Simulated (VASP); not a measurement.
# CdI2 (P-3m1) in VASP: settings compared, part 2 of 2

VASP 6.6.1.

## 3. Core levels, LDA, non-collinear spin, antiferromagnetic start

Input file INCAR:

```
SYSTEM = CdI2
ALGO = Fast
EDIFF = 1E-7
ENCUT = 520
ICORELEVEL = 1
ISIF = 2
ISMEAR = 0
LASPH = .True.
LCHARG = .False.
LNONCOLLINEAR = .True.
LORBIT = 11
LREAL = .False.
LWAVE = .False.
MAGMOM = 0.289 0.289 0.289 -0.289 -0.289 -0.289 0 0 0
NELM = 60
PREC = Accurate
SIGMA = 0.05
```

Input file KPOINTS:

```
k-points
0
Gamma
  5 5 3
  0 0 0
```

Input file POSCAR:

```
CdI2
1.0
    4.2440000000      0.0000000000      0.0000000000
   -2.1220000000      3.6754118137      0.0000000000
    0.0000000000      0.0000000000      6.8590000000
I Cd
2 1
Direct
    0.6666666667      0.3333333333      0.7508000000
    0.3333333333      0.6666666667      0.2492000000
    0.0000000000      0.0000000000      0.0000000000
```

Potentials or basis: VASP PAW LDA potentials, release 64 (I, Cd).

On the command line:

```
cat potpaw_LDA.64/I/POTCAR potpaw_LDA.64/Cd/POTCAR > POTCAR
mpirun -np 1 vasp_ncl > vasp.out
```

OUTCAR:

```text
SYSTEM = CdI2
   EDIFF = 1E-7
   ENCUT = 520
   ISIF = 2
   ISMEAR = 0
   LASPH = .True.
   LNONCOLLINEAR = .True.
   LORBIT = 11
   LREAL = .False.
   NELM = 60
   PREC = Accurate

 ion  position               nearest neighbor table
   1  0.667  0.333  0.751-   3 2.99   3 2.99   3 2.99
   2  0.333  0.667  0.249-   3 2.99   3 2.99   3 2.99
   3  0.000  0.000  0.000-   1 2.99   2 2.99   1 2.99   2 2.99   1 2.99   2 2.99

  LATTYP: Found a hexagonal cell.
 ALAT       =     4.2440000000
 C/A-ratio  =     1.6161639962

  Lattice vectors:

 A1 = (   4.2440000000,   0.0000000000,   0.0000000000)
 A2 = (  -2.1220000000,   3.6754118137,   0.0000000000)
 A3 = (   0.0000000000,   0.0000000000,   6.8590000000)

Analysis of symmetry for initial positions (statically):
=====================================================================
 Subroutine PRICEL returns:
 Original cell was already a primitive cell.

 Routine SETGRP: Setting up the symmetry group for a
[... 518 lines left out ...]
  ---------------------------------------------------
  free  energy   TOTEN  =        -7.1391290997 eV

  energy  without entropy=       -7.1391290997  energy(sigma->0) =       -7.13912910

 total charge

# of ion       s       p       d       tot
------------------------------------------
    1        1.520   2.756   0.015   4.290
    2        1.520   2.756   0.015   4.290
    3        0.401   0.249   9.564  10.214
--------------------------------------------------
tot          3.441   5.761   9.593  18.795

 magnetization (x)

# of ion       s       p       d       tot
------------------------------------------
    1        0.000   0.000   0.000   0.000
    2       -0.000  -0.000  -0.000  -0.000
    3       -0.000  -0.000  -0.000  -0.000
--------------------------------------------------
tot         -0.000   0.000  -0.000  -0.000

 magnetization (y)

# of ion       s       p       d       tot
------------------------------------------
    1        0.000   0.000   0.000   0.000
    2       -0.000  -0.000  -0.000  -0.000
    3       -0.000  -0.000   0.000  -0.000
--------------------------------------------------
tot          0.000   0.000   0.000   0.000

 magnetization (z)

# of ion       s       p       d       tot
------------------------------------------
    1        0.000   0.000   0.000   0.000
    2       -0.000  -0.000  -0.000  -0.000
    3        0.000  -0.000   0.000  -0.000
--------------------------------------------------
tot         -0.000   0.000  -0.000  -0.000
```

OSZICAR:

```text
N       E                     dE             d eps       ncg     rms          rms(c)
DAV:   1     0.170087237467E+03    0.17009E+03   -0.11269E+04  5100   0.131E+03
DAV:   2     0.473084555293E+01   -0.16536E+03   -0.15973E+03  5942   0.288E+02
DAV:   3    -0.719183785128E+01   -0.11923E+02   -0.11873E+02  5880   0.768E+01
DAV:   4    -0.740891522936E+01   -0.21708E+00   -0.21693E+00  6808   0.100E+01
DAV:   5    -0.741208365366E+01   -0.31684E-02   -0.31681E-02  6126   0.126E+00    0.659E+00
RMM:   6    -0.716390557932E+01    0.24818E+00   -0.57543E-01  5159   0.489E+00    0.529E+00
RMM:   7    -0.714306902546E+01    0.20837E-01   -0.18566E-01  5586   0.218E+00    0.211E+00
RMM:   8    -0.714192155641E+01    0.11475E-02   -0.16643E-02  5940   0.995E-01    0.828E-01
RMM:   9    -0.713921316269E+01    0.27084E-02   -0.23390E-03  6074   0.336E-01    0.243E-01
RMM:  10    -0.713908767324E+01    0.12549E-03   -0.77829E-04  6030   0.170E-01    0.862E-02
RMM:  11    -0.713912577330E+01   -0.38100E-04   -0.19479E-04  6375   0.990E-02    0.447E-02
RMM:  12    -0.713912845832E+01   -0.26850E-05   -0.24448E-05  6235   0.338E-02    0.254E-02
RMM:  13    -0.713912885999E+01   -0.40167E-06   -0.52441E-06  6154   0.178E-02    0.103E-02
RMM:  14    -0.713912908943E+01   -0.22944E-06   -0.14106E-06  6521   0.825E-03    0.306E-03
RMM:  15    -0.713912909968E+01   -0.10248E-07   -0.25207E-07  4748   0.356E-03
   1 F= -.71391291E+01 E0= -.71391291E+01  d E =-.120188E-15  mag=     0.0000     0.0000    -0.0000
```

stdout:

```text
POSCAR found type information on POSCAR I Cd
 POSCAR found :  2 types and       3 ions
 scaLAPACK will be used
 LDA part: xc-table for (Slater(with rela. corr.)+CA(PZ))
 , standard interpolation
 POSCAR, INCAR and KPOINTS ok, starting setup
 FFT: planning ... GRIDC
 FFT: planning ... GRID_SOFT
 FFT: planning ... GRID
 WAVECAR not read
 entering main loop
```

Run time: 13 min. Hardware: 1 thread of Intel Xeon Platinum 8488C (Sapphire Rapids), shared host; peak memory 0.59 GiB.

What came out:

```yaml
Free_energy: -7.1391 eV
Pressure: -1.6 GPa
Largest_force: 0.197 eV/Å
Band_gap_on_the_k_mesh: 2.25 eV, indirect (least direct gap 2.37 eV)
Net_moment: 0.00 μB per cell
Valence_electrons_inside_the_program's_atomic_spheres: I 4.29; Cd 10.21
```

Forces on the atoms (eV/Å):
```
I    0.000  0.000  0.197
I    0.000  0.000 -0.197
Cd   0.000  0.000  0.000
```

Levels at points of the mesh, in eV from the valence-band top:
| k point | band 22 | band 23 | band 24 | band 25 | band 26 | band 27 | band 28 | band 29 | band 30 | band 31 |
| --- | --- | --- | --- | --- | --- | --- | --- | --- | --- | --- |
| (0.00, 0.00, 0.00) | -0.13 | -0.13 | -0.13 | -0.10 | -0.10 | 2.26 | 2.26 | 4.28 | 4.28 | 6.21 |

Moments on the atoms (μB; x, y, z):
```
I   0.00 0.00 0.00
I   0.00 0.00 0.00
Cd  0.00 0.00 0.00
```

Core levels (eV, on the scale of the bands):
| atom | levels |
| --- | --- |
| 1 I | 1s -32773.8, 2s -5063.1, 2p -4550.7, 3s -1015.2, 3p -848.4, 3d -597.2, 4s -171.1, 4p -118.6, 4d -41.9 |
| 2 I | 1s -32773.8, 2s -5063.1, 2p -4550.7, 3s -1015.2, 3p -848.4, 3d -597.2, 4s -171.1, 4p -118.6, 4d -41.9 |
| 3 Cd | 1s -26363.4, 2s -3913.5, 2p -3516.7, 3s -723.9, 3p -593.2, 3d -387.2, 4s -99.0, 4p -60.4 |

Caveat: spin-orbit coupling is left out, which moves the levels of the heavy elements; an odd mesh through Γ misses points on the zone boundary, where band edges often lie.
